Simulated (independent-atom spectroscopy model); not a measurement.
Photoelectron survey of ScGeAu

Material: ScGeAu, density 9.499 g/cm³ (from a cell in the Crystallography Open Database). Peak areas are calculated for a homogeneous solid (computed cross sections, dipole angular factors, TPP-2M paths, tabulated binding energies of the elements, no chemical shifts). The TPP-2M gap parameter is set to 0, which shortens the paths if the solid is an insulator. At this photon energy non-dipole terms are ignored and TPP-2M is extrapolated. Listed are full shells bound by more than 14 eV, with kinetic energy above 150 eV and area above 1 % of the strongest (a doublet is listed only if both partners pass the cuts on binding and kinetic energy, and then whole if its stronger partner passes 1 %); Auger lines and the 2s levels of N, O and F are left out, and shallow levels are bands in real solids.

Conditions: photon energy 9251.7 eV, 90° between source and analyser.

| binding energy (eV) | assignment | relative intensity |
| --- | --- | --- |
| 51.1 | Sc 3s | 1.0 |
| 57.2 | Au 5p3/2 | 5.2 |
| 74.2 | Au 5p1/2 | 3.2 |
| 83.9 | Au 4f7/2 | 1.5 |
| 87.6 | Au 4f5/2 | 1.3 |
| 107.2 | Au 5s | 3.5 |
| 120.8 | Ge 3p3/2 | 2.1 |
| 124.9 | Ge 3p1/2 | 1.1 |
| 180.1 | Ge 3s | 4.6 |
| 335.1 | Au 4d5/2 | 17.0 |
| 353.2 | Au 4d3/2 | 13.5 |
| 398.7 | Sc 2p3/2 | 1.4 |
| 403.6 | Sc 2p1/2 | 0.73 |
| 498.0 | Sc 2s | 7.3 |
| 546.3 | Au 4p3/2 | 29.6 |
| 642.7 | Au 4p1/2 | 17.1 |
| 762.1 | Au 4s | 15.7 |
| 1217.0 | Ge 2p3/2 | 13.9 |
| 1248.1 | Ge 2p1/2 | 7.7 |
| 1414.6 | Ge 2s | 27.2 |
| 2206.0 | Au 3d5/2 | 69.7 |
| 2291.0 | Au 3d3/2 | 53.9 |
| 2743.0 | Au 3p3/2 | 100.0 |
| 3148.0 | Au 3p1/2 | 53.3 |
| 3425.0 | Au 3s | 41.9 |
| 4492.0 | Sc 1s | 62.2 |

Q: How do the shares of the listed intensity compare with the atomic fractions?

A: Au: 76.7 % of the intensity, 33.3 % of the atoms; Sc: 13.1 % of the intensity, 33.3 % of the atoms; Ge: 10.2 % of the intensity, 33.3 % of the atoms. Subshell cross sections and mean free paths differ from peak to peak.
